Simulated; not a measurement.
Elastic constants of Ga₂AsP: input and output

Theory: DFT PBEsol, scalar-relativistic, plane waves, PAW.

Launched with:
```bash
dft run input.yaml --threads 2 --pin off --max-ram 6144MiB --backend cpu --events-out ev --progress --plain --runs-dir out
```

Input (bare energies are in eV):
```yaml
crystal:
  lattice:
    - [1.961022287, 1.1321967453, 6.4092213334]
    - [-1.961022287, 1.1321967453, 6.4092213334]
    - [0.0, -2.2643934905, 6.4092213334]
  atoms:
    - { symbol: Ga, position: [0.9975072168, 0.9975072168, 0.9975072168] }
    - { symbol: Ga, position: [0.5025834838, 0.5025834838, 0.5025834838] }
    - { symbol: P, position: [0.6251099324, 0.6251099324, 0.6251099324] }
    - { symbol: As, position: [0.124799357, 0.124799357, 0.124799357] }
basis:
  ecutwfc: 420
kpoints:
  mp_grid: { grid: [12, 12, 12] }
hamiltonian:
  xc: pbesol
scf:
  occupations: { method: fixed }
output:
  forces: true
  stress: true
  eigenvalues: true
  polarization: {}
elastic:
  mode: relaxed_ion
  stencil: two_point
```

From the output:
```
--- Elastic constants: 3 strain directions × 2 members + reference (group order 6) ---
  dense FFT box of the reference and of every strained cell: 48×48×48
  strains applied: 11, 33, 23; error gains: componentwise 1.00 (the most a stress slope's error grows in a printed constant), spectral 1.41 (1 for all six strains in a standard setting)
  reference relaxed by the batch: 3 steps; max|allowed force component| 4.82e-4 eV/Å at the deck's positions, 2.40e-5 at the last accepted step, 2.40e-5 by the solve of record
  largest displacement 2.5e-5 Å; the constants are those of the deck's cell at these positions:
  atoms:
    - { symbol: Ga, position: [0.9975064272628694, 0.9975064272628694, 0.9975064272628693] }
    - { symbol: Ga, position: [0.5025821971722838, 0.5025821971722838, 0.5025821971722839] }
    - { symbol: P, position: [0.6251112270900319, 0.6251112270900319, 0.6251112270900321] }
    - { symbol: As, position: [0.12480013847481532, 0.12480013847481532, 0.12480013847481533] }
  C = ∂σ_k/∂η_j (tension-positive GPa; Voigt order 11 22 33 23 13 12):
       148.422     44.949     35.969    -12.774      0.000      0.000
        44.949    148.422     35.969     12.774      0.000      0.000
        35.948     35.948    158.370      0.000      0.000      0.000
       -12.774     12.774      0.000     42.405      0.000      0.000
        -0.000      0.000     -0.000      0.000     42.405    -12.774
        -0.000      0.000      0.000     -0.000    -12.774     51.737
  reference stress σ⁰ (GPa):     -0.002     -0.002      0.001      0.000     -0.000     -0.000
  C* (energy form; C + prestress term) asymmetry max|C*_kj − C*_jk| = 1.875e-2 GPa — a small one proves nothing (zero by symmetry where the batch's group is 432, −43m or m−3m); a large one is finite-difference/SCF noise where every solve ...
  moduli (Voigt/Reuss/Hill, GPa): K = 76.55/76.55/76.55   G = 49.87/45.83/47.85   E = 118.79   ν = 0.241
  mechanically stable: yes (min eigenvalue of sym C = 33.47 GPa)
  e, the proper piezoelectric tensor (elastic.mode: relaxed_ion; C/m²; rows x y z; Voigt order 11 22 33 23 13 12):
       0.00000   -0.00000   -0.00000    0.00000    0.10868   -0.15138
      -0.15138    0.15138   -0.00000    0.10868    0.00000    0.00000
       0.11117    0.11117   -0.20407   -0.00000    0.00000    0.00000
  ±, each entry's uncertainty from the finite density of the strings (C/m²), an estimate: the size of the correction for it that the entry includes:
       0.00000    0.00000    0.00000    0.00000    0.00236    0.00317
       0.00317    0.00317    0.00000    0.00236    0.00000    0.00000
       0.01714    0.01714    0.00170    0.00000    0.00000    0.00000
  the group's symmetry takes up to 3.8e-6 C/m² out of the measured responses: error of the strings' finite density and of the mesh across them, as far as it breaks the symmetry (raise kpoints.mp_grid and any string_points); the largest step ...
  strain η (Voigt 11):  stress-route row diagonal C_11 = 148.42 GPa, energy-path curvature d²(F+E_count+ΔE)/dδ²/Ω₀ = 148.80 GPa
         δ    σ_11 (GPa) F (eV) n_scf n_hpsi n_pw
    -2.000e-3      -0.3004      -13040.8785905       5  168532   1710   relax 5 steps, max|allowed force component| 1.46e-5 eV/Å
     2.000e-3       0.2933      -13040.8785944       5  168767   1710   relax 5 steps, max|allowed force component| 4.95e-5 eV/Å
  strain η (Voigt 33):  stress-route row diagonal C_33 = 158.37 GPa, energy-path curvature d²(F+E_count+ΔE)/dδ²/Ω₀ = 158.67 GPa
         δ    σ_33 (GPa) F (eV) n_scf n_hpsi n_pw
    -2.000e-3      -0.3173      -13040.8785812       5   67025   1701   relax 6 steps, max|allowed force component| 1.56e-6 eV/Å
     2.000e-3       0.3162      -13040.8785819       5   66952   1710   relax 6 steps, max|allowed force component| 1.62e-6 eV/Å
  strain η (Voigt 23):  stress-route row diagonal C_44 = 42.40 GPa, energy-path curvature d²(F+E_count+ΔE)/dδ²/Ω₀ = 42.65 GPa
         δ    σ_23 (GPa) F (eV) n_scf n_hpsi n_pw
    -2.000e-3      -0.0850      -13040.8787051       5  167434   1708   relax 3 steps, max|allowed force component| 1.48e-5 eV/Å
     2.000e-3       0.0846      -13040.8787054       5  167310   1709   relax 3 steps, max|allowed force component| 1.93e-5 eV/Å
--- Formal polarisation (Berry phase): one branch of a lattice of values; only differences between neighbouring runs are physical ---
  axis mesh electronic ionic p = total spread (rad) least overlap resolved gap  δp at fixed H ≤   (phases in cycles; p mod 1; gap in eV; gap and δp judge the states as solved, not the mesh's step, its ...
  b1    12×12×12       -0.24899404    24.49871033    24.24971629      0.229941         0.8398        0.9552           9.0e-6
  b2    12×12×12       -0.24899404    24.49871033    24.24971629      0.229941         0.8398        0.9552           9.0e-6
  b3    12×12×12       -0.24899404    24.49871033    24.24971629      0.229941         0.8398        0.9552           9.0e-6
  quantum along a1:   0.07961343 e/Å² =   127.554778 µC/cm²
  quantum along a2:   0.07961343 e/Å² =   127.554778 µC/cm²
  quantum along a3:   0.07961343 e/Å² =   127.554778 µC/cm²
  P = (  0.00000000,   0.00000000,   5.46100073) e/Å² = (    0.000000,     0.000000,  8749.487772) µC/cm²  (mod the quanta)
```

The run took 31 min on 2 threads of Arm Neoverse V1 (shared host), peak memory 1.8 GiB.